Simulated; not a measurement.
# Si on an As site in GaAs

All numbers below come from DFT LDA, scalar-relativistic, plane waves, PAW. Settings: 420 eV cutoff, 3×3×3 k-mesh, Gaussian smearing of 0.02 eV, collinear spin in charge 0 alone.

Host crystal, relaxed:

```
Ga As
1.0
     0.00000    2.80169    2.80169
     2.80169    0.00000    2.80169
     2.80169    2.80169    0.00000
Ga As
1 1
Direct
  0.00000 0.00000 0.00000
  0.75000 0.75000 0.75000
```

Supercell of 32 atoms, rows in host cell vectors: 1 1 -3; -3 1 1; 1 1 1. Atoms relax at the host's cell from a start displaced at random by 0.06 Å near the defect, so other minima may exist. The cell is small, so energies carry finite-size errors of tenths of an eV. The host's Kohn–Sham gap is 0.49 eV.

Starting moments were lost in some runs.

Defect: Si on an As site at (0.750, 0.750, 0.750) of the host cell, charge -1.

Q: Give the relaxed supercell.

A:
```
CELL_PARAMETERS angstrom
-5.60338 -5.60338 5.60338
5.60338 -5.60338 -5.60338
5.60338 5.60338 5.60338
ATOMIC_POSITIONS crystal
Ga 0.25040 0.75097 0.99281
Ga 0.00086 0.75096 0.25083
Ga 0.49979 0.50088 0.00002
Ga 0.25036 0.50157 0.25091
Ga 0.00805 0.50879 0.50829
Ga 0.75072 0.75097 0.50106
Ga 0.49253 0.75091 0.75042
Ga 0.00012 0.00048 0.00001
Ga 0.75001 0.25060 0.00072
Ga 0.50050 0.25060 0.25014
Ga 0.25035 0.25130 0.50106
Ga 0.00084 0.25130 0.75047
Ga 0.75073 0.50158 0.75059
Ga 0.75002 0.00124 0.25022
Ga 0.49978 0.00050 0.50038
Ga 0.25041 0.99337 0.75064
Si 0.25036 0.75106 0.75056
As 0.00187 0.75104 0.00163
As 0.50141 0.50244 0.75052
As 0.25029 0.50242 0.00159
As 0.99925 0.49990 0.25092
As 0.75037 0.75104 0.25054
As 0.50146 0.75103 0.50197
As 0.00181 0.00208 0.75055
As 0.75035 0.25101 0.75055
As 0.49895 0.25071 0.99911
As 0.25034 0.25100 0.25053
As 0.99930 0.25144 0.49945
As 0.75068 0.49987 0.49944
As 0.74988 0.99943 0.99900
As 0.49888 0.99953 0.25018
As 0.25030 0.00204 0.50202
```
Around the defect: 4 Ga at 2.35 Å. The run ended with a moment of 0.00 μB (no spin polarisation).

Cost: 3 runs of about 2 core-hours in all, on Intel Xeon Processor @ 2.10GHz (Emerald Rapids) (shared hosts).